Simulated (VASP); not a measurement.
## CdAu3: single point with PBE

CdAu3:

```xyz
4
Lattice="-2.0997 2.0997 4.1081 2.0997 -2.0997 4.1081 2.0997 2.0997 -4.1081" Properties=species:S:1:pos:R:3 pbc="T T T"
Cd    0.0000    0.0000    0.0000
Au    0.0000    2.0997    2.0540
Au    2.0997    0.0000    2.0540
Au    0.0000    0.0000    4.1081
```

The cell comes from a database or a generator and needn't be the stable form of this composition.

| Item | Value |
| --- | --- |
| Program | VASP 6.6.1 |
| Task | single point |
| Functional | PBE |
| Potentials or basis | VASP PAW PBE potentials, release 64 (Cd, Au) |
| Cutoff | 520 eV |
| k mesh | 4 × 4 × 4 |
| Occupations | gaussian, width 0.2 eV |
| Spin | no spin polarisation |
| Dipole correction | no |
| Further INCAR settings | ALGO = Normal; EDIFF = 1e-07; NBANDS = 30 |

* Pressure: 3.5 GPa
* Band gap on the k mesh: none (metal or under the smearing width)

Stress tensor (GPa, compression positive):
```
3.77 0.00 0.00
0.00 3.77 0.00
0.00 0.00 2.83
```

Levels at points of the mesh, in eV from the Fermi level:
| k point | band 21 | band 22 | band 23 | band 24 | band 25 | band 26 |
| --- | --- | --- | --- | --- | --- | --- |
| (0.00, 0.00, 0.00) | -2.11 | 0.62 | 3.48 | 3.81 | 4.93 | 4.99 |
| (0.50, 0.00, 0.00) | -2.62 | -2.28 | 0.88 | 1.43 | 5.61 | 5.71 |
| (0.50, 0.50, 0.00) | -2.09 | -1.61 | -1.31 | -0.94 | 1.62 | 2.12 |
| (0.50, 0.50, 0.50) | -2.50 | -2.11 | 0.26 | 0.26 | 4.09 | 4.60 |

It took 27 s on 1 thread of Intel(R) Xeon(R) Platinum 8559C (Emerald Rapids), on a shared host, peak memory 0.24 GiB.

Caveat: the k mesh is coarse (spacing up to 0.53 Å⁻¹), so the values aren't converged. Spin-orbit coupling is left out, which matters for the levels of Au.
